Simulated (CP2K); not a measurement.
The system is TiRu.

```xyz
2
Lattice="3.0670 0.0000 0.0000 0.0000 3.0670 0.0000 0.0000 0.0000 3.0670" Properties=species:S:1:pos:R:3 pbc="T T T"
Ru    0.0000    0.0000    0.0000
Ti    1.5335    1.5335    1.5335
```

Base run:

```yaml
Program: CP2K 2026.2
Functional: LDA
Potentials_or_basis: POTENTIAL_UZH Ru GTH-PBE-q16, Ti GTH-PBE-q12; TZVP-MOLOPT-PBE-GTH basis
Density_cutoff: 9184 eV
k_mesh: 9 × 9 × 9
Occupations: fermi-dirac, width 0.05 eV
Spin: no spin polarisation
```

Its results: band gap on the k mesh none (metal or under the smearing width); pressure -7.9 GPa.

**Question.** After a change of settings the same cell gave: band gap on the k mesh none (metal or under the smearing width); pressure -36.4 GPa. Which change was it?
A. functional from LDA to PBEsol
B. functional from LDA to MS2
C. functional from LDA to PW91
D. functional from LDA to HLE16

**Answer.** D.

Caveats: the potentials were made for another functional, which shifts forces and pressure; the basis of atomic orbitals isn't converged, which shifts pressures, moduli and gaps; the potentials were made for a functional far from this one (some runs); the cell as given lies far from equilibrium (some runs).

Run times: 7 timed runs behind this (inputs of 2 atoms) needed 63 s to 2.8 min of wall time each (median 67 s), on one thread of AMD EPYC 9R45 (Zen 5). Among them: LDA band structure, 64 s; PW91 single point, 67 s; PBEsol band structure, 68 s; MS2 band structure, 2.8 min. This isn't a like-for-like benchmark. The hosts were shared with other jobs, which can slow a run.
